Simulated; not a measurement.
input.yaml

```yaml
crystal:
  lattice:
    - [0.0, 3.79, 3.79]
    - [3.79, 0.0, 3.79]
    - [3.79, 3.79, 0.0]
  atoms:
    - { symbol: Zr, position: [0.5, 0.5, 0.5] }
    - { symbol: Zr, position: [0.75, 0.75, 0.75] }
    - { symbol: Mo, position: [0.125, 0.125, 0.125] }
    - { symbol: Mo, position: [0.625, 0.125, 0.125] }
    - { symbol: Mo, position: [0.125, 0.125, 0.625] }
    - { symbol: Mo, position: [0.125, 0.625, 0.125] }
basis:
  ecutwfc: 420
kpoints:
  mp_grid: { grid: [8, 8, 8] }
hamiltonian:
  xc: pbe
scf:
  occupations: { method: gaussian, width: 0.1 }
output:
  forces: true
  stress: true
  eigenvalues: true
relax:
  adjacent_minimum: "off"
  f_tol: 0.005
  max_steps: 80
  cell: { stress_tol: 0.05 }
```

Command:
```bash
dft run input.yaml --threads 2 --pin off --max-ram 5120MiB --backend cpu --events-out ev --progress --plain --runs-dir out
```

All numbers below come from DFT PBE, scalar-relativistic, plane waves, PAW.

From the run's log, abridged:

```
Pseudopotentials: kind: paw
Pseudopotential: Zr, paw, valence charge 12, recommended cutoff 420 eV (normal)
Pseudopotential: Mo, paw, valence charge 14, recommended cutoff 420 eV (normal)
Functional definition: PBE
Crystal: 6 atoms, lattice volume = 108.880 Å³
Basis set: ecut = 420 eV, 2109 PW (Γ), exchange–correlation on 72×72×72 points (8 copies of the dense FFT grid, shifted against one another)
Bands: 48, of which v1, the nominal top of the filled ones, is band 40 counted from 1 (39 counted from 0)
Symmetry: 48 space group operations
Space group: Fd-3m (ITA 227), of the structure as read, at distance tolerance 4.8e-5 Å
k-points: 29 of 512
Initial density: superposition of atomic densities (neutral atoms: chi_scale 0, normalization atom), corrected by the library's trained network
Initial wavefunctions: pseudopotential atomic-orbital guess
Functional: x = pbe(κ = 0.804, μ = 0.21951497), c = pbe(β = 0.06672455)
SCF iter   1: F=—  HF=-28192.601382 eV  |F-HF|=—  |Δ(HF+E_count)|=         —  Δρ=4.33e-3  dr2=4.71e-2  ethr=1.77e-3  ⟨swp⟩=4.8  Hψ=4615  notcnv=0
SCF iter   2: F=—  HF=-28192.596891 eV  |F-HF|=—  |Δ(HF+E_count)|=   4.49e-3  Δρ=2.43e-3  dr2=1.31e-2  ethr=5.89e-5  ⟨swp⟩=1.2  Hψ=1639  notcnv=0
SCF iter   3: F=—  HF=-28192.594364 eV  |F-HF|=—  |Δ(HF+E_count)|=   2.53e-3  Δρ=3.81e-4  dr2=1.34e-4  ethr=1.64e-5  ⟨swp⟩=2.1  Hψ=1824  notcnv=0
SCF iter   4: F=—  HF=-28192.594352 eV  |F-HF|=—  |Δ(HF+E_count)|=   1.18e-5  Δρ=1.00e-4  dr2=9.70e-6  ethr=1.68e-7  ⟨swp⟩=2.4  Hψ=2332  notcnv=0
SCF iter   5: F=—  HF=-28192.594353 eV  |F-HF|=—  |Δ(HF+E_count)|=   7.72e-7  Δρ=1.79e-5  dr2=3.24e-7  ethr=1.21e-8  ⟨swp⟩=2.2  Hψ=2325  notcnv=0
SCF iter   6: F=-28192.594353 eV  HF=-28192.594353 eV  |F-HF|=1.28e-9  |Δ(HF+E_count)|=   3.84e-8  Δρ=3.27e-6  dr2=9.71e-9  ethr=1.25e-10  ⟨swp⟩=8.2  Hψ=5598  notcnv=0
SCF 1 converged in 6 iterations: F = -28192.594353 eV  dr2 = 9.71e-9
relax step   1: F+E_penalty+E_count = -28192.59435272 eV  Δ(F+E_penalty+E_count) = +0.000e0 eV  max|allowed force component| = 8.866e-18 eV/Å  Δτ_max = 0.0000 Å  P = +2.193 GPa  Ω = 108.880 Å³  (6 SCF iters, dr2 threshold 1.00e-7 eV, accepted)
Crystal: 6 atoms, lattice volume = 112.457 Å³
Basis set: ecut = 420 eV, 2133 PW (Γ), exchange–correlation on 72×72×72 points (8 copies of the dense FFT grid, shifted against one another)
Initial density: handed on by an earlier stage of this run
Initial wavefunctions: those handed on with the density
SCF iter   1: F=—  HF=-28192.582039 eV  |F-HF|=—  |Δ(HF+E_count)|=         —  Δρ=4.35e-3  dr2=7.38e-2  ethr=8.96e-5  ⟨swp⟩=1.0  Hψ=6271  notcnv=0
SCF iter   2: F=—  HF=-28192.575114 eV  |F-HF|=—  |Δ(HF+E_count)|=   6.92e-3  Δρ=1.97e-3  dr2=1.45e-2  ethr=8.96e-5  ⟨swp⟩=1.3  Hψ=1416  notcnv=0
SCF iter   3: F=—  HF=-28192.573541 eV  |F-HF|=—  |Δ(HF+E_count)|=   1.57e-3  Δρ=3.04e-4  dr2=7.94e-5  ethr=1.81e-5  ⟨swp⟩=2.0  Hψ=1713  notcnv=0
SCF iter   4: F=—  HF=-28192.573544 eV  |F-HF|=—  |Δ(HF+E_count)|=   2.82e-6  Δρ=4.78e-5  dr2=3.10e-6  ethr=9.93e-8  ⟨swp⟩=2.1  Hψ=2377  notcnv=0
SCF iter   5: F=-28192.573544 eV  HF=-28192.573544 eV  |F-HF|=2.45e-8  |Δ(HF+E_count)|=   9.78e-8  Δρ=9.70e-6  dr2=7.82e-8  ethr=3.88e-9  ⟨swp⟩=2.2  Hψ=1956  notcnv=0
SCF iter   6: F=-28192.573544 eV  HF=-28192.573544 eV  |F-HF|=7.28e-12  |Δ(HF+E_count)|=   2.30e-9  Δρ=1.78e-6  dr2=2.93e-9  ethr=9.77e-11  ⟨swp⟩=3.0  Hψ=4608  notcnv=0
SCF 2 converged in 6 iterations: F = -28192.573544 eV  dr2 = 2.93e-9
relax step   2: F+E_penalty+E_count = -28192.57354412 eV  Δ(F+E_penalty+E_count) = +2.081e-2 eV  max|allowed force component| = 1.426e-17 eV/Å  Δτ_max = 0.0000 Å  P = -3.823 GPa  Ω = 112.457 Å³  energy of the carried Pulay correction = -7.834e-4 eV  (6 SCF iters, dr2 threshold 6.00e-7 eV, rejected (line search))
Crystal: 6 atoms, lattice volume = 110.157 Å³
SCF iter   1: F=—  HF=-28192.605773 eV  |F-HF|=—  |Δ(HF+E_count)|=         —  Δρ=2.75e-3  dr2=2.84e-2  ethr=3.63e-5  ⟨swp⟩=1.3  Hψ=6427  notcnv=0
SCF iter   2: F=—  HF=-28192.603106 eV  |F-HF|=—  |Δ(HF+E_count)|=   2.67e-3  Δρ=1.26e-3  dr2=5.77e-3  ethr=3.55e-5  ⟨swp⟩=1.3  Hψ=1411  notcnv=0
SCF iter   3: F=—  HF=-28192.602448 eV  |F-HF|=—  |Δ(HF+E_count)|=   6.58e-4  Δρ=1.89e-4  dr2=3.92e-5  ethr=7.21e-6  ⟨swp⟩=2.0  Hψ=1724  notcnv=0
SCF iter   4: F=—  HF=-28192.602451 eV  |F-HF|=—  |Δ(HF+E_count)|=   3.39e-6  Δρ=2.62e-5  dr2=4.39e-7  ethr=4.90e-8  ⟨swp⟩=2.8  Hψ=2390  notcnv=0
SCF iter   5: F=—  HF=-28192.602450 eV  |F-HF|=—  |Δ(HF+E_count)|=   5.95e-7  Δρ=5.39e-6  dr2=2.75e-8  ethr=5.48e-10  ⟨swp⟩=2.0  Hψ=2418  notcnv=0
SCF iter   6: F=—  HF=-28192.602450 eV  |F-HF|=—  |Δ(HF+E_count)|=   3.90e-9  Δρ=1.21e-6  dr2=1.17e-9  ethr=3.44e-11  ⟨swp⟩=2.9  Hψ=2408  notcnv=0
SCF iter   7: F=—  HF=-28192.602450 eV  |F-HF|=—  |Δ(HF+E_count)|=  2.62e-10  Δρ=2.71e-7  dr2=1.28e-10  ethr=1.00e-12  ⟨swp⟩=5.2  Hψ=5356  notcnv=0
SCF iter   8: F=-28192.602450 eV  HF=-28192.602450 eV  |F-HF|=3.64e-12  |Δ(HF+E_count)|=  3.64e-12  Δρ=4.10e-8  dr2=1.42e-12  ethr=1.00e-12  ⟨swp⟩=3.9  Hψ=3873  notcnv=0
SCF 3 converged in 8 iterations: F = -28192.602450 eV  dr2 = 1.42e-12
relax step   3: F+E_penalty+E_count = -28192.60245044 eV  Δ(F+E_penalty+E_count) = -8.098e-3 eV  max|allowed force component| = 4.510e-17 eV/Å  Δτ_max = 0.0000 Å  P = -0.069 GPa  Ω = 110.157 Å³  energy of the carried Pulay correction = -2.827e-4 eV  (8 SCF iters, accepted)
Crystal: 6 atoms, lattice volume = 110.118 Å³
SCF iter   1: F=—  HF=-28192.602466 eV  |F-HF|=—  |Δ(HF+E_count)|=         —  Δρ=4.74e-5  dr2=8.49e-6  ethr=1.05e-8  ⟨swp⟩=2.3  Hψ=5749  notcnv=0
SCF iter   2: F=—  HF=-28192.602468 eV  |F-HF|=—  |Δ(HF+E_count)|=   2.03e-6  Δρ=2.11e-5  dr2=1.60e-6  ethr=1.05e-8  ⟨swp⟩=1.3  Hψ=1421  notcnv=0
SCF iter   3: F=—  HF=-28192.602468 eV  |F-HF|=—  |Δ(HF+E_count)|=   2.03e-7  Δρ=3.61e-6  dr2=2.72e-8  ethr=2.00e-9  ⟨swp⟩=2.0  Hψ=1624  notcnv=0
SCF iter   4: F=-28192.602468 eV  HF=-28192.602468 eV  |F-HF|=3.64e-11  |Δ(HF+E_count)|=   3.51e-9  Δρ=5.80e-7  dr2=2.40e-10  ethr=3.39e-11  ⟨swp⟩=2.0  Hψ=1717  notcnv=0
SCF iter   5: F=-28192.602468 eV  HF=-28192.602468 eV  |F-HF|=3.64e-11  |Δ(HF+E_count)|=  8.73e-11  Δρ=1.38e-7  dr2=4.68e-11  ethr=1.00e-12  ⟨swp⟩=2.2  Hψ=1876  notcnv=0
SCF iter   6: F=-28192.602468 eV  HF=-28192.602468 eV  |F-HF|=1.46e-11  |Δ(HF+E_count)|=  7.28e-12  Δρ=2.37e-8  dr2=6.18e-13  ethr=1.00e-12  ⟨swp⟩=1.7  Hψ=2925  notcnv=0
SCF 4 converged in 6 iterations: F = -28192.602468 eV  dr2 = 6.18e-13
relax step   4: F+E_penalty+E_count = -28192.60246787 eV  Δ(F+E_penalty+E_count) = -1.742e-5 eV  max|allowed force component| = 4.125e-17 eV/Å  Δτ_max = 0.0000 Å  P = -0.001 GPa  Ω = 110.118 Å³  energy of the carried Pulay correction = -2.740e-4 eV  (6 SCF iters, dr2 threshold 1.20e-8 eV, accepted)
Initial wavefunctions: pseudopotential atomic-orbital guess (no wavefunctions were taken with the density)
SCF iter   1: F=—  HF=-28192.602734 eV  |F-HF|=—  |Δ(HF+E_count)|=         —  Δρ=4.27e-5  dr2=1.04e-7  ethr=1.07e-7  ⟨swp⟩=3.2  Hψ=8026  notcnv=0
SCF iter   2: F=—  HF=-28192.602740 eV  |F-HF|=—  |Δ(HF+E_count)|=   5.68e-6  Δρ=2.19e-5  dr2=2.68e-8  ethr=1.30e-10  ⟨swp⟩=2.0  Hψ=2431  notcnv=0
SCF iter   3: F=—  HF=-28192.602741 eV  |F-HF|=—  |Δ(HF+E_count)|=   9.22e-7  Δρ=5.60e-7  dr2=1.31e-10  ethr=3.35e-11  ⟨swp⟩=2.9  Hψ=2549  notcnv=0
SCF iter   4: F=-28192.602741 eV  HF=-28192.602741 eV  |F-HF|=0.00e0  |Δ(HF+E_count)|=  1.75e-10  Δρ=1.26e-7  dr2=5.93e-12  ethr=1.00e-12  ⟨swp⟩=1.0  Hψ=1392  notcnv=0
SCF iter   5: F=-28192.602741 eV  HF=-28192.602741 eV  |F-HF|=0.00e0  |Δ(HF+E_count)|=    0.00e0  Δρ=2.25e-8  dr2=4.00e-13  ethr=1.00e-12  ⟨swp⟩=1.0  Hψ=1392  notcnv=0
SCF iter   6: F=-28192.602741 eV  HF=-28192.602741 eV  |F-HF|=0.00e0  |Δ(HF+E_count)|=  3.64e-12  Δρ=4.16e-9  dr2=1.48e-14  ethr=1.00e-12  ⟨swp⟩=1.0  Hψ=1392  notcnv=0
SCF iter   7: F=-28192.602741 eV  HF=-28192.602741 eV  |F-HF|=7.28e-12  |Δ(HF+E_count)|=  7.28e-12  Δρ=6.76e-10  dr2=5.65e-16  ethr=1.00e-12  ⟨swp⟩=1.0  Hψ=1392  notcnv=0
SCF iter   8: F=-28192.602741 eV  HF=-28192.602741 eV  |F-HF|=7.28e-12  |Δ(HF+E_count)|=  7.28e-12  Δρ=1.90e-10  dr2=5.76e-17  ethr=1.00e-12  ⟨swp⟩=1.0  Hψ=2900  notcnv=0
SCF 5 converged in 8 iterations: F = -28192.602741 eV  dr2 = 5.76e-17
SCF converged after 8 iterations
Free energy (F): -28192.602741 eV
Harris-Foulkes:  -28192.602741 eV  (|F-HF|=7.28e-12)
Internal energy: -28192.592539 eV  (E = F + TS)
E sigma→0 (E₀):  -28192.597640 eV
Entropy (-TS):   -0.010202 eV (-1.700 meV/atom)
Fermi energy:    17.475170 eV
--- Per-component energies (eV) ---
  E_band       = -501.180128
  E_kinetic    = 2427.162280
  E_local      = -4962.488079  (includes V_loc(G=0)·N_el)
  E_nonlocal   = 730.799761
  E_hartree    = 1668.567577
  E_xc         = -1056.763784
  E_vxc        = -1297.123494  (∫ρ·V_xc dr)
  E_paw        = -18712.920650  (= ΣΔE_a)
  E_vpaw       = -736.665972  (= ΣTr[D̂ρ^β])
  E_aug_tail   = 0.000221  (compensation charges beyond the density's cutoff)
  E_ewald      = -8286.949865
  E_smearing   = -0.010202  (= −TS)
--- Forces (eV/Å), atoms counted from 1 ---
  atom   1  Zr     0.00000000     0.00000000     0.00000000
  atom   2  Zr     0.00000000     0.00000000     0.00000000
  atom   3  Mo     0.00000000     0.00000000     0.00000000
  atom   4  Mo     0.00000000     0.00000000     0.00000000
  atom   5  Mo     0.00000000     0.00000000     0.00000000
  atom   6  Mo     0.00000000     0.00000000     0.00000000
--- Stress (GPa, compression-positive) ---
       -0.002195       0.000000       0.000000
        0.000000      -0.002195       0.000000
        0.000000       0.000000      -0.002195
  P = ⅓ Tr σ = -0.0022 GPa (-0.022 kbar)
--- Band table (eV; the first three rows and the last of 29) ---
  k-point 0: bands = ["-43.2764", "-43.0093", "-43.0093", "-43.0093", "-31.0481", "-30.9821", "-18.3964", "-17.6186", "-17.6186", "-17.6186", "-17.3698", "-17.3698", "-16.7775", "-16.7775", "-16.7775", "-16.6202", "-16.6202", "-16.6202", "-9.1577", "-9.1577", "-9.1577", "-8.9349", "-8.9349", "-8.9349", "11.2055", "12.2908", "13.6300", "13.6300", "13.6300", "14.7898", "14.7898", "14.7898", "15.0639", "15.0639", "16.9202", "16.9202", "17.8110", "17.8110", "17.8110", "18.2494", "18.2494", "18.2494", "18.7693", "18.7693", "19.2330", "19.2330", "19.2330", "20.7149"]
  k-point 1: bands = ["-43.2690", "-43.0171", "-43.0093", "-43.0093", "-31.0464", "-30.9840", "-18.3576", "-17.6075", "-17.6005", "-17.6005", "-17.3611", "-17.3611", "-16.8000", "-16.8000", "-16.7775", "-16.6778", "-16.6277", "-16.6277", "-9.1586", "-9.1586", "-9.1524", "-8.9422", "-8.9332", "-8.9332", "11.3808", "12.4241", "13.6920", "13.7226", "13.7226", "14.6504", "14.8272", "14.8272", "15.1322", "15.1322", "16.9109", "16.9109", "17.5133", "17.6192", "17.6192", "18.2612", "18.2851", "18.2851", "18.7448", "18.7448", "19.2003", "19.3044", "19.3044", "19.8717"]
  k-point 2: bands = ["-43.2490", "-43.0380", "-43.0094", "-43.0094", "-31.0417", "-30.9891", "-18.2575", "-17.5665", "-17.5585", "-17.5585", "-17.3264", "-17.3264", "-16.8719", "-16.8719", "-16.8374", "-16.7774", "-16.6402", "-16.6402", "-9.1607", "-9.1607", "-9.1453", "-8.9538", "-8.9290", "-8.9290", "11.8607", "12.7664", "13.8267", "13.9588", "13.9588", "14.4059", "14.9435", "14.9435", "15.3438", "15.3438", "16.8074", "16.8074", "16.8216", "17.2210", "17.2210", "18.1889", "18.3411", "18.3411", "18.6682", "18.6682", "18.9808", "19.1238", "19.4638", "19.4638"]
  k-point 28: bands = ["-43.1444", "-43.1444", "-43.0096", "-43.0096", "-31.0159", "-31.0159", "-17.7571", "-17.7571", "-17.3914", "-17.3914", "-17.1802", "-17.1802", "-17.1592", "-17.1592", "-16.9057", "-16.9057", "-16.7625", "-16.7625", "-9.1901", "-9.1901", "-9.0447", "-9.0447", "-8.9042", "-8.9042", "13.9764", "13.9764", "14.0877", "14.0877", "14.8612", "14.8612", "15.1049", "15.1049", "15.5894", "15.5894", "15.7906", "15.7906", "16.5542", "16.5542", "16.6896", "16.6896", "17.2266", "17.2266", "18.1373", "18.1373", "19.6958", "19.6958", "19.7915", "19.7915"]
--- Relaxed structure (4 steps of the walk, 3 accepted, 1 SCFs on fresh bases) ---
  F+E_penalty+E_count = -28192.60274086 eV   max|allowed force component| = 4.279e-17 eV/Å   (the final SCF, on the basis selected at the relaxed cell)
  cell:  # Å, volume = 110.1178 Å³
    - [0.0, 3.80430956, 3.80430956]
    - [3.80430956, 0.0, 3.80430956]
    - [3.80430956, 3.80430956, 0.0]
  atoms:
    - { symbol: Zr, position: [0.5, 0.5, 0.5] }
    - { symbol: Zr, position: [0.75000000, 0.75000000, 0.75000000] }
    - { symbol: Mo, position: [0.125, 0.125, 0.125] }
    - { symbol: Mo, position: [0.625, 0.125, 0.125] }
    - { symbol: Mo, position: [0.125, 0.125, 0.625] }
    - { symbol: Mo, position: [0.125, 0.625, 0.125] }
```

The relaxation met its thresholds.

Time: 25 s on 2 threads of Arm Neoverse V1, with other jobs on the host, peak memory 0.47 GiB.